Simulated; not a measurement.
PtRh, DFT, PBE, PAW with other files of the program's library (source dft), scalar-relativistic, on 1 thread of Arm Neoverse V1 (shared host).

Command: `dft run input.yaml --threads 1 --pin off --max-ram 2048MiB --backend cpu --events-out ev --progress --plain --runs-dir out`

```yaml
crystal:
  lattice:
    - [1.370260657, 0.7911203592, 4.4762400203]
    - [-1.370260657, 0.7911203592, 4.4762400203]
    - [0.0, -1.5822407184, 4.4762400203]
  atoms:
    - { symbol: Rh, position: [0.395, 0.395, 0.605] }
    - { symbol: Pt, position: [0.105, 0.105, -0.105] }
kpoints:
  mp_grid: { grid: [13, 13, 13] }
scf:
  occupations: { method: fermi_dirac, width: 0.05 }
hamiltonian:
  xc: pbe
  pseudopotentials: { kind: paw, source: dft }
output:
  forces: true
  stress: true
  eigenvalues: true
```

(1) How large is the problem that the program sets up?

(2) About how long does it take, and how much memory?

Results:

(1) 595 irreducible k-points, 923 plane waves at Γ, 22 bands.

(2) 61 s of wall time for 9 SCF iterations, with a peak of 0.76 GiB. Times on shared machines scatter by tens of per cent.
